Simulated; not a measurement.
Two inputs for Li₄Al₃Ge₃ClO₁₂

Cell: a computed structure from the Materials Project (it need not be an observed phase), atoms as given.

```cif
data_Li4Al3Ge3ClO12
_symmetry_space_group_name_H-M 'P-43n'
_symmetry_Int_Tables_number 218
_cell_length_a 8.7180
_cell_length_b 8.7180
_cell_length_c 8.7180
_cell_angle_alpha 90.000
_cell_angle_beta 90.000
_cell_angle_gamma 90.000
loop_
_atom_site_label
_atom_site_type_symbol
_atom_site_symmetry_multiplicity
_atom_site_Wyckoff_symbol
_atom_site_fract_x
_atom_site_fract_y
_atom_site_fract_z
Li Li 8 e 0.8269 0.8269 0.1731
Al Al 6 c 0.0000 0.7500 0.5000
Ge Ge 6 d 0.0000 0.5000 0.2500
Cl Cl 2 a 0.0000 0.0000 0.0000
O O 24 i 0.4019 0.8621 0.8623
```

One atom of each set is listed.

Reference run. The numbers come from a DFT calculation (PBE, plane waves and PAW, scalar-relativistic, 420 eV cutoff, Γ-centred 3×3×3 k-points, Fermi–Dirac smearing 0.02 eV).

(1) The input is changed as follows: `hamiltonian.dispersion`: not typed → d3bj; `total_charge`: not typed → -1. What happens to V_zz (10²¹ V/m²) and η?

Answers

(1) 

```csv
site,V_zz reference,η reference,V_zz changed,η changed
Li,0.024,0.00,0.032,0.00
Ge,0.41,0.00,0.41,0.00
O,9.16,0.54,8.84,0.54
```

The largest change of V_zz is on O, from 9.16 to 8.84. In per cent, |V_zz| changes by -3 on O (all sites that start above 2). Sites with |V_zz| of 0.02 or less aren't listed. The dispersion term itself leaves the density as it is. The changed cell holds a charge of -1 on a uniform background, so it isn't the neutral crystal. It has an odd number of electrons and no spin polarisation, so the extra carrier is shared by both spins and spread out, where a real one carries spin and can localise. At these positions the changed run has forces up to 0.4 eV/Å, so its atoms aren't at their own equilibrium. The gap no longer holds the Fermi energy in the changed run, so its gradients also hang on the k-mesh and the smearing. SCF iterations: 7 and 8.

Of two timed runs behind this (inputs of 46 atoms), the shorter took 85 s of wall time and the longer 97 s, on one thread of Arm Neoverse V2. Launch command: `dft run input.yaml --threads 1 --pin off --max-ram 2560MiB --backend cpu --events-out ev --progress --plain --runs-dir out`. The hosts were shared, and the program was a development build.
